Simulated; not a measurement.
# Coordination and ⁷³Ge quadrupole coupling in Li₇Ge₂

Cell: a Materials Project structure (computed, not necessarily an observed phase).

Space group Cmmm (No. 65); a = 9.1136, b = 13.0723, c = 4.4576 Å.

```csv
site,Wyckoff,site symmetry,x,y,z
Li1,8q,..m,0.6577,0.1583,0.5000
Li5,2a,mmm,0.0000,0.0000,0.0000
Li6,2c,mmm,0.5000,0.0000,0.5000
Li7,4g,2mm,0.3397,0.0000,0.0000
Li9,4j,m2m,0.5000,0.6731,0.5000
Li11,8p,..m,0.1846,0.1607,0.0000
Ge15,4h,2mm,0.8458,0.0000,0.5000
Ge17,4i,m2m,0.5000,0.1799,0.0000
```

One atom of each set is listed; the run and its k-mesh use a cell of 18 atoms with edges of 7.97, 7.97, 4.46 Å.

Computed with an electronic-structure code: DFT, r2SCAN, plane waves and PAW, scalar-relativistic, 500 eV cutoff, Γ-centred 5×5×8 k-points, Fermi–Dirac smearing 0.05 eV.

Q(⁷³Ge) = -196.0 mb.

**Question.** Order the Ge environments from the weakest to the strongest quadrupole coupling.
A. Ge17: 14 Li at 2.67–3.24 Å
B. Ge15: 13 Li at 2.63–3.15 Å, 1 Ge at 2.81 Å

**Answer.** A (13.9 MHz, η = 0.05), B (56.2 MHz, η = 0.20).

At Ge15 V_zz points along its one bond to Ge (within 1°).

The run finds no gap above 0.1 eV (a metal, or nearly one), so the gradients can move by 10 % or more with the k-mesh.

Timing: the run behind this (18 atoms in its input) took 90 s of wall time on one thread of Intel Xeon 6975P-C (Granite Rapids). Command: `dft run input.yaml --threads 1 --pin off --max-ram 2560MiB --backend cpu --events-out ev --progress --plain --runs-dir out`. The host was shared, and the program was a development build.
